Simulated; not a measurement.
Does relaxation matter for the field gradients of Ir2Pb2O7?

Start: a computed structure from the Materials Project (it need not be an observed phase), atoms as given.

Space group Fd-3m:1 (No. 227); a = 10.2971 Å.

| site | Wyckoff | site symmetry | x | y | z |
| --- | --- | --- | --- | --- | --- |
| Ir | 16c | .-3m | 0.6250 | 0.3750 | 0.8750 |
| Pb | 16d | .-3m | 0.1250 | 0.3750 | 0.8750 |
| O9 | 48f | 2.mm | 0.5000 | 0.5000 | 0.2054 |
| O21 | 8b | -43m | 0.2500 | 0.2500 | 0.7500 |

One atom of each set is listed; the run and its k-mesh use a cell of 22 atoms with edges of 7.28, 7.28, 7.28 Å.

Level of theory: DFT, r2SCAN, plane waves and PAW, scalar-relativistic, 500 eV cutoff, Γ-centred 4×4×4 k-points, Fermi–Dirac smearing 0.01 eV.

The largest force at the start is 0.16 eV/Å. Relaxing the ions at fixed cell moves them by 0.016 Å at most (atom 9, O) and 0.012 Å rms. End positions:

Ir (0.6250, 0.3750, 0.8750)
Pb (0.1250, 0.3750, 0.8750)
O9 (0.5000, 0.5000, 0.2038)
O21 (0.2500, 0.2500, 0.7500)

```tsv
site	moved (Å)	first shell before	first shell after	V_zz before (10²¹ V/m²)	η before
Ir	0.000	6 O at 2.00 Å	6 O at 1.99 Å	-2.56	0.00
Pb	0.000	8 O at 2.23–2.52 Å	8 O at 2.23–2.53 Å	-24.4	0.00
O9	0.016	2 Ir at 2.00 Å, angle 131°	2 Ir at 1.99 Å, angle 132°	5.87	0.80
```

**Question.** How do the gradients change?

**Answer.** 

```tsv
site	V_zz after	η after	change of V_zz
Ir	-2.75	0.00	-0.19
Pb	-25.7	0.00	-1.25
O9	6.04	0.75	+0.17
```

The largest change of V_zz is on Pb, from -24.4 to -25.7. In per cent, |V_zz| changes by +7 on Ir, +5 on Pb, +3 on O (all sites that start above 0.5). Sites without a gradient aren't listed.

Spin–orbit coupling is left out, which by the program's warning shifts gradients at and beside heavy atoms such as Ir and Pb by some per cent, and by up to a factor of two. With a gap of 0.2 eV on this mesh, the gradients can still move by some per cent as the k-mesh gets denser.

Timing: of two timed runs behind this (inputs of 22 atoms), the shorter needed 42 s of wall time and the longer 84 s, on 4 threads of Arm Neoverse N1. Launch command: `dft run input.yaml --threads 4 --pin off --max-ram 8192MiB --backend cpu --events-out ev --progress --plain --runs-dir out`. The hosts were shared with other jobs. The program was a development build.
